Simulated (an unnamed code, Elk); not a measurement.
**Zn: Fourier components of the all-electron density**

```
CELL_PARAMETERS angstrom
2.66480 0.00000 0.00000
-1.33240 2.30778 0.00000
0.00000 0.00000 4.94670
ATOMIC_POSITIONS crystal
Zn 0.33333 0.66667 0.25000
Zn 0.66667 0.33333 0.75000
```

Atoms are numbered in the order listed.

The conventional cell has a = 2.665 Å, b = 2.665 Å, c = 4.947 Å, α = 90.00°, β = 90.00°, γ = 120.00°. Around Zn (atom 1) lie 12 Zn at 2.66 to 2.91 Å.

The cell is COD entry 9008522, as deposited and not checked against the literature; nothing was relaxed.

Computed with DFT, PBE, all-electron APW+lo, Dirac cores, scalar-relativistic bands (Elk 11.2.3 with local patches).

Sampling and basis: a Γ-centred 12×12×6 k mesh, Fermi–Dirac smearing of 0.0816 eV, R·Kmax = 8 on the mean sphere radius, lmax = 10, no spin polarisation; the unnamed code's LAPW agrees with Elk's plain run of this crystal in finding no gap (where the two part, Elk's levels and gaps are left out).

|F| is in electrons for the cell listed above (2 atoms), for atoms at rest (no thermal factor, no anomalous dispersion); h k l refer to that cell's reciprocal vectors, one member of each set of equal d and |F|.

```tsv
h k l	count	d (Å)	sin θ/λ (1/Å)	F modulus (e)
0 0 1	2	4.9467	0.101	?
0 0 2	2	2.4734	0.202	48.13
1 -1 0	6	2.3078	0.217	?
1 -1 -1	12	2.0914	0.239	39.21
0 1 -2	12	1.6873	0.296	20.68
0 0 3	2	1.6489	0.303	0.00
1 -1 3	12	1.3416	0.373	31.52
2 -1 0	6	1.3324	0.375	?
1 1 -1	12	1.2865	0.389	0.00
0 0 4	2	1.2367	0.404	34.45
1 1 2	12	1.1730	0.426	33.16
2 -2 0	6	1.1539	0.433	16.38
```

**Question.** Fill in the row 0 0 1.

**Answer.** |F| = 0.00 e.

**Question.** Fill in the row 1 -1 0.

**Answer.** |F| = 23.47 e.

**Question.** Fill in the row 2 -1 0.

**Answer.** |F| = 36.26 e.

**Question.** What is F(000)?

**Answer.** The number of electrons in the cell, 60.

Wall time with 2 atoms in the input: unnamed code, 33 s on one thread (processor not recorded). Time covers all that its run computed. Some hosts were shared, so times are rough. The unnamed code was a development build.
